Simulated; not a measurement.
# FeO2: relaxation of cell and atoms with PBEsol+D4

The system is FeO2.

```
Fe O
1.0
     1.49585    0.86363    4.92114
    -1.49585    0.86363    4.92114
     0.00000   -1.72726    4.92114
Fe O
1 2
Direct
  0.50000 0.50000 0.50000
  0.23208 0.23208 0.23208
  0.76792 0.76792 0.76792
```

The cell comes from a database or a generator and needn't be the stable form of this composition.

```
Program             : unnamed code
Task                : relaxation of cell and atoms
Functional          : PBEsol
Dispersion          : D4
Potentials or basis : built-in PAW
Cutoff              : 420 eV (not typed: the program's choice for these potentials)
k mesh              : 10 × 10 × 10
Occupations         : fermi-dirac, width 0.05 eV
Spin                : collinear spin, ferromagnetic start
Starting moments    : [3.0, 0.0, 0.0] μB
```

```yaml
Relaxed_volume: 9.94 Å³/atom
Relaxed_cell: a = 4.819 Å, b = 4.819 Å, c = 4.819 Å, α = 33.17°, β = 33.17°, γ = 33.17°
Space_group_after_relaxing_to_0.05_Å: R-3m (No. 166)
Energy_gained_by_relaxing: 220.1 meV/atom
Ionic_steps: 17
Pressure_after_relaxing: 0.0 GPa
Band_gap_on_the_k_mesh: none (metal or under the smearing width)
Net_moment: 2.00 μB per cell
Absolute_moment: 2.02 μB per cell
Site_moments: Fe +1.62; O +0.09 μB
```

The path:
| step | energy change (eV) | largest force (eV/Å) | volume (Å³) |
| --- | --- | --- | --- |
| 1 | 0.0000 | 1.6385 | 38.14 |
| 2 | -0.5209 | 0.9459 | 33.64 |
| 3 | -0.6524 | 0.3538 | 28.89 |
| 4 | -0.6693 | 0.0655 | 31.10 |
| 5 | -0.6717 | 0.0045 | 30.82 |
| 6 | -0.6720 | 0.0000 | 30.76 |
| 7 | -0.6576 | 0.0027 | 30.76 |
| 8 | -0.6645 | 0.0056 | 29.88 |
| 9 | -0.6640 | 0.0080 | 30.01 |
| 10 | -0.6637 | 0.0017 | 30.06 |
| 11 | -0.6599 | 0.0012 | 30.06 |
| 12 | -0.6612 | 0.0004 | 29.89 |
| 13 | -0.6602 | 0.0004 | 29.89 |
| 14 | -0.6606 | 0.0031 | 29.83 |
| 15 | -0.6603 | 0.0030 | 29.83 |
| 16 | -0.6604 | 0.0003 | 29.82 |
| 17 | -0.6603 | 0.0003 | 29.82 |

Final structure:
```
Fe O
1.0
     1.37546    0.79412    4.54945
    -1.37546    0.79412    4.54945
     0.00000   -1.58825    4.54945
Fe O
1 2
Direct
  0.50000 0.50000 0.50000
  0.23846 0.23846 0.23846
  0.76154 0.76154 0.76154
```

Levels at points of the mesh, in eV from the Fermi level:
Spin up:
| k point | band 12 | band 13 | band 14 | band 15 | band 16 | band 17 | band 18 | band 19 |
| --- | --- | --- | --- | --- | --- | --- | --- | --- |
| (0.00, 0.00, 0.00) | -1.80 | -1.80 | -1.64 | -0.80 | 2.25 | 2.25 | 7.33 | 10.48 |
| (0.00, 0.00, -0.50) | -2.98 | -2.20 | -2.06 | -1.30 | 1.63 | 2.17 | 12.05 | 13.74 |
| (0.00, -0.50, -0.50) | -2.68 | -2.20 | -2.16 | -1.41 | 1.91 | 2.28 | 11.00 | 12.30 |
| (-0.50, -0.50, -0.50) | -2.68 | -1.86 | -1.86 | -0.46 | 2.29 | 2.29 | 9.51 | 9.61 |
Spin down:
```tsv
k point	band 11	band 12	band 13	band 14	band 15	band 16
(0.00, 0.00, 0.00)	-1.63	-1.41	-0.78	-0.78	0.95	3.18
(0.00, 0.00, -0.50)	-3.08	-2.74	-0.31	0.02	0.55	2.70
(0.00, -0.50, -0.50)	-3.20	-2.45	-0.52	0.02	0.53	2.92
(-0.50, -0.50, -0.50)	-1.70	-1.70	-0.78	-0.78	1.15	3.21
```

Wall time 3.4 min on 2 threads of Intel(R) Xeon(R) Processor @ 2.50GHz (Skylake/Cascade Lake), with other jobs on the host, peak memory 0.46 GiB.

Caveat: the volume moved by over 15 %; the plane-wave basis is chosen anew once the cell has moved, so the energies of steps on either side of that aren't comparable; the pressure holds a Pulay correction of +1.0 GPa for the finite cutoff; a cell with one magnetic atom can't hold antiferromagnetic order, which such compounds often take; semilocal functionals often make such compounds metallic where correlation or magnetic order opens a gap, which also shifts bond lengths; pairwise dispersion overbinds metals, which lowers pressure and volume; the PAW data sets come from PBE, with cores solved anew for the run's functional, which leaves a small shift of forces and pressure. With open d or f shells a metallic result of PBEsol can be an artefact of self-interaction; +U or a hybrid may open a gap.
